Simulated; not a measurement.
## How far is PAW off for ZrRu?

```
CELL_PARAMETERS angstrom
3.25000 0.00000 0.00000
0.00000 3.25000 0.00000
0.00000 0.00000 3.25000
ATOMIC_POSITIONS crystal
Zr 0.50000 0.50000 0.50000
Ru 0.00000 0.00000 0.00000
```

Atom numbers follow the list: Zr1, Ru2.

The cell is COD entry 1539013, as deposited and not checked against the literature; nothing was relaxed.

All numbers are computed: DFT, PBE, PAW with the program's default frozen-core files, scalar-relativistic; DFT, PBE, all-electron PAW with datasets made for the crystal, scalar-relativistic; DFT, PBE, all-electron LAPW, scalar-relativistic.

For PAW: a Γ-centred 13×13×13 k mesh, Fermi–Dirac smearing of 0.08 eV, cutoff 420 eV, no spin polarisation. The crystal-made all-electron datasets (AE datasets) take a cutoff of 260 eV at this cell. LAPW targets a basis error of 0.25 meV/atom. The runs share mesh, smearing and spin set-up. Plane-wave (PAW) pressures include the program's estimate of the Pulay term.

Stress and pressure are positive in compression.

Levels count from the Fermi level.

```csv
quantity,PAW,AE datasets,LAPW
pressure (GPa),3.54,3.53,3.53
highest filled level at Γ (eV),-1.639,-1.639,-1.639
lowest empty level at Γ (eV),1.780,1.781,1.781
highest filled level at R (eV),-1.932,-1.932,-1.932
lowest empty level at R (eV),0.101,0.101,0.101
highest filled level at M (eV),-3.128,-3.127,-3.127
lowest empty level at M (eV),0.030,0.030,0.030
```

PAW's pressure differs from the LAPW value by about 0.01 GPa or less.

Run times: 3 timed runs behind this (inputs of 2 atoms) took 15 to 49 s of wall time each, on one thread of Intel Xeon Platinum 8488C (Sapphire Rapids). Launch command: `dft run input.yaml --threads 1 --pin off --max-ram 2048MiB --backend cpu --events-out ev --progress --plain --runs-dir out`. The hosts were shared, so the times are rough. The program was a development build.
